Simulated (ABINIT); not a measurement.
# HgTe (I-4m2) in ABINIT: reference runs, part 2 of 2

ABINIT 10.8.3 (patched build). Earlier steps stand in the parts before.

### 4 Single point, PBE (atoms moved at random, drawn with an rms of 0.05 Å)

File run.abi:

```
# Pseudopotentials
pp_dirpath "./"
pseudos "Hg.GGA_PBE-JTH.xml, Te.GGA_PBE-JTH.xml"

# Structure
acell 8.6563390704 8.6563390704 8.6563390704
rprim
    -0.6648717787     0.6648717787     0.3404277249
     0.6648717787    -0.6648717787     0.3404277249
     0.6648717787     0.6648717787    -0.3404277249
ntypat 2
znucl 80 52
natom 2
typat 1 2
xred
     0.7586440000     0.2543250000     0.5043020000
    -0.0049470000    -0.0030370000    -0.0017520000
chkprim 0
chksymtnons 0
tolsym 1.0e-6

# Plane-wave basis
ecut 517.016339 eV
pawecutdg 38.0
pawxcdev 0

# k points
kptopt 1
ngkpt 10 10 10
nshiftk 1
shiftk 0.0 0.0 0.0

# Exchange and correlation
ixc 11

# Bands and occupations
nband 13
occopt 3
tsmear 0.00183747

# SCF cycle
nstep 100
tolvrs 1.0e-9

# Output
iomode 3
prtwf 0
prtden 0
prteig 0
prtebands 0
```

Potentials or basis: JTH PAW PBE v2.0.

Run with:

```sh
$ abinit run.abi > log 2>&1
```

run.abo:

```text
.Version 10.8.3 of ABINIT
 Symmetries : space group P1 (#  1); Bravais aP (primitive triclinic)
================================================================================
 Values of the parameters that define the memory need of the present run
     intxc =       0    ionmov =       0      iscf =      17    lmnmax =      18
     lnmax =       6     mgfft =      36  mpssoang =       3    mqgrid =    3001
     natom =       2  nloc_mem =       2    nspden =       1   nspinor =       1
    nsppol =       1      nsym =       1    n1xccc =       1    ntypat =       2
    occopt =       3   xclevel =       2
       mpw =        1562          nfft =       46656          nkpt =         504
 PAW method is used; the additional fine FFT grid is defined by:
   mgfftf=        50    nfftf =    125000
================================================================================
================================================================================

--------------------------------------------------------------------------------
------------- Echo of variables that govern the present computation ------------
--------------------------------------------------------------------------------
 -outvars: echo values of preprocessed input variables --------
            acell      8.6563390704E+00  8.6563390704E+00  8.6563390704E+00 Bohr
              amu      2.00590000E+02  1.27600000E+02
          chkprim           0
      chksymtnons           0
             ecut      1.90000000E+01 Hartree
                       outvar_i_n : Printing only first  50 k-points.
              ixc          11
                       outvar_i_n : Printing only first  50 k-points.
         kptrlatt       10    0    0      0   10    0      0    0   10
          kptrlen      5.89371563E+01
            natom           2
            nband          13
            ngfft          36      36      36
          ngfftdg          50      50      50
             nkpt         504
            nstep         100
             nsym           1
           ntypat           2
                       prtocc : prtvol=0, do not print more k-points.
           occopt           3
        pawecutdg      3.80000000E+01 Hartree
         pawxcdev           0
           prtden           0
        prtebands           0
           prteig           0
            prtwf           0
            rprim     -6.6487177870E-01  6.6487177870E-01  3.4042772490E-01
                       6.6487177870E-01 -6.6487177870E-01  3.4042772490E-01
                       6.6487177870E-01  6.6487177870E-01 -3.4042772490E-01
          spgroup           1
           tolsym      1.00000000E-06
           tolvrs      1.00000000E-09
           tsmear      1.83747000E-03 Hartree
            typat      1  2
           useylm           1
                       outvars : Printing only first  50 k-points.
           xangst     -5.1775250968E-05  3.0718591416E+00  7.9322040585E-01
                       4.8120527371E-04 -1.1152998179E-02 -9.7182431124E-03
            xcart     -9.7841044431E-05  5.8049724750E+00  1.4989693245E+00
                       9.0934617765E-04 -2.1076112042E-02 -1.8364817907E-02
             xred      7.5864400000E-01  2.5432500000E-01  5.0430200000E-01
                      -4.9470000000E-03 -3.0370000000E-03 -1.7520000000E-03
            znucl       80.00000   52.00000

================================================================================

 chkinp: Checking input parameters for consistency.

================================================================================
== DATASET  1 ==================================================================

--- !DatasetInfo
iteration_state: {dtset: 1, }
dimensions: {natom: 2, nkpt: 504, mband: 13, nsppol: 1, nspinor: 1, nspden: 1, mpw: 1562, }
cutoff_energies: {ecut:  19.0, pawecutdg:  38.0, }
[... 105 lines left out ...]
- [  7.5864E-01,   2.5433E-01,   5.0430E-01, Hg]
- [ -4.9470E-03,  -3.0370E-03,  -1.7520E-03, Te]
cartesian_forces: # hartree/bohr
- [  1.47615367E-05,  -9.98979497E-04,  -6.31982968E-05, ]
- [ -1.47615367E-05,   9.98979497E-04,   6.31982968E-05, ]
force_length_stats: {min:   1.00108539E-03, max:   1.00108539E-03, mean:   1.00108539E-03, }
...

 Integrated electronic density in atomic spheres:
 ------------------------------------------------
 Atom  Sphere_radius  Integrated_density
    1        2.40020          9.90765174
    2        2.31107          3.04063922

================================================================================

 ----iterations are completed or convergence reached----

 Mean square residual over all n,k,spin=   38.979E-10; max=  11.903E-06
 reduced coordinates (array xred) for    2 atoms
       0.758644000000      0.254325000000      0.504302000000
      -0.004947000000     -0.003037000000     -0.001752000000
 rms dE/dt=  5.7211E-03; max dE/dt=  6.1974E-03; dE/dt below (all hartree)
    1       0.006197414892     -0.005665879412      0.005493569941
    2      -0.005843938075      0.005630527976     -0.005463005878

 cartesian coordinates (angstrom) at end:
    1     -0.00005177525097     3.07185914160774     0.79322040585020
    2      0.00048120527371    -0.01115299817926    -0.00971824311241

 cartesian forces (hartree/bohr) at end:
    1      0.00001476153667    -0.00099897949692    -0.00006319829682
    2     -0.00001476153667     0.00099897949692     0.00006319829682
 frms,max,avg= 5.7797692E-04 9.9897950E-04   2.080E-07 -1.668E-05 -2.699E-05 h/b

 cartesian forces (eV/Angstrom) at end:
    1      0.00075906873496    -0.05136959113277    -0.00324978708547
    2     -0.00075906873496     0.05136959113277     0.00324978708547
 frms,max,avg= 2.9720768E-02 5.1369591E-02   1.069E-05 -8.578E-04 -1.388E-03 e/A
 length scales=  8.656339070400  8.656339070400  8.656339070400 bohr
              =  4.580737362797  4.580737362797  4.580737362797 angstroms
 Fermi (or HOMO) energy (hartree) =  -0.08989   Average Vxc (hartree)=  -0.35403
 Eigenvalues (hartree) for nkpt= 504  k points:
 kpt#   1, nband= 13, wtk=  0.00100, kpt=  0.0000  0.0000  0.0000 (reduced coord)
  -0.54602   -0.36237   -0.33657   -0.33381   -0.31820   -0.31813   -0.21623   -0.17782
  -0.17732    0.04041    0.08284    0.16860    0.16930
      occupation numbers for kpt#   1
   2.00000    2.00000    2.00000    2.00000    2.00000    2.00000    2.00000    2.00000
   2.00000    0.00000    0.00000    0.00000    0.00000
 prteigrs : prtvol=0 or 1, do not print more k-points.

--- !EnergyTerms
iteration_state     : {dtset: 1, }
comment             : Components of total free energy in Hartree
kinetic             :  1.27119934437173E+01
hartree             :  1.06255704517798E+01
xc                  : -7.27885142918972E+00
Ewald energy        : -4.21887584208959E+01
psp_core            :  7.05053088540423E+00
local_psp           : -3.04020358855835E+01
PAW spherical_terms : -1.05695873280640E+00
internal            : -5.05385096875742E+01
'-kT*entropy'       : -3.61455014007464E-04
total_energy        : -5.05388711425882E+01
total_energy_eV     : -1.37523274309683E+03
...

--- !EnergyTermsDC
iteration_state     : {dtset: 1, }
comment             : '"Double-counting" decomposition of free energy'
band_energy         : -5.46543823171599E+00
Ewald energy        : -4.21887584208959E+01
psp_core            :  7.05053088540423E+00
xc_dc               : -1.09923139516034E+01
PAW spherical_terms :  1.05750349491682E+00
internal            : -5.05384762238942E+01
'-kT*entropy'       : -3.61455014007464E-04
total_energy_dc     : -5.05388376789082E+01
total_energy_dc_eV  : -1.37523183250371E+03
...

--- !EnergyTermsWithPAWCore
iteration_state     : {dtset: 1, }
comment             : 'Components of total free energy, including PAW core contributions'
Total energy        : -2.64173126272733E+04
Total energy DC     : -2.64173125938096E+04
Total energy (eV)   : -7.18851697481565E+05
Total energy DC (eV): -7.18851696570972E+05
...

 Cartesian components of stress tensor (hartree/bohr^3)
  sigma(1 1)=  5.42790466E-05  sigma(3 2)=  7.48391430E-07
  sigma(2 2)=  5.06535266E-05  sigma(3 1)=  1.27224204E-08
  sigma(3 3)= -1.03035590E-04  sigma(2 1)= -4.70401277E-09

-Cartesian components of stress tensor (GPa)         [Pressure= -1.8604E-02 GPa]
- sigma(1 1)=  1.59694469E+00  sigma(3 2)=  2.20184361E-02
- sigma(2 2)=  1.49027821E+00  sigma(3 1)=  3.74306531E-04
- sigma(3 3)= -3.03141171E+00  sigma(2 1)= -1.38396834E-04

== END DATASET(S) ==============================================================
================================================================================

 -outvars: echo values of variables after computation  --------
            acell      8.6563390704E+00  8.6563390704E+00  8.6563390704E+00 Bohr
           etotal     -5.0538837679E+01
            fcart      1.4761536665E-05 -9.9897949692E-04 -6.3198296816E-05
                      -1.4761536665E-05  9.9897949692E-04  6.3198296816E-05
            rprim     -6.6487177870E-01  6.6487177870E-01  3.4042772490E-01
                       6.6487177870E-01 -6.6487177870E-01  3.4042772490E-01
                       6.6487177870E-01  6.6487177870E-01 -3.4042772490E-01
           strten      5.4279046642E-05  5.0653526639E-05 -1.0303558992E-04
                       7.4839143028E-07  1.2722420395E-08 -4.7040127672E-09
           xangst     -5.1775250968E-05  3.0718591416E+00  7.9322040585E-01
                       4.8120527371E-04 -1.1152998179E-02 -9.7182431124E-03
             xred      7.5864400000E-01  2.5432500000E-01  5.0430200000E-01
                      -4.9470000000E-03 -3.0370000000E-03 -1.7520000000E-03
 Calculation completed.
```

Results:

| Quantity | Value |
| --- | --- |
| Free energy | -1375.2318 eV |
| Pressure | 0.0 GPa |
| Largest force | 0.051 eV/Å |
| Band gap on the k mesh | none (metal or under the smearing width) |
| Valence electrons inside the program's atomic spheres | Hg 9.91; Te 3.04 |

Forces in eV/Å, atoms in the order of the input:
```
Hg   0.001 -0.051 -0.003
Te  -0.001  0.051  0.003
```

Levels at points of the mesh, in eV from the Fermi level:
```tsv
k point	band 7	band 8	band 9	band 10	band 11	band 12
(0.00, 0.00, 0.00)	-3.44	-2.39	-2.38	3.55	4.70	7.03
(0.50, 0.00, 0.00)	-4.50	-1.88	-1.06	-0.16	3.29	3.88
(0.00, 0.50, 0.00)	-4.48	-1.90	-1.03	-0.07	3.24	3.83
(0.50, 0.50, 0.00)	-6.06	-0.87	1.53	2.02	2.93	3.50
(0.00, 0.00, 0.50)	-6.06	-0.87	1.53	2.02	2.93	3.50
(0.50, 0.00, 0.50)	-4.48	-1.90	-1.03	-0.07	3.24	3.83
(0.00, 0.50, 0.50)	-4.50	-1.91	-1.11	-0.14	3.24	3.96
(0.50, 0.50, 0.50)	-4.43	-4.27	-4.21	3.22	7.55	8.08
```

Spin-orbit coupling is left out, which matters for the levels of Hg, Te.
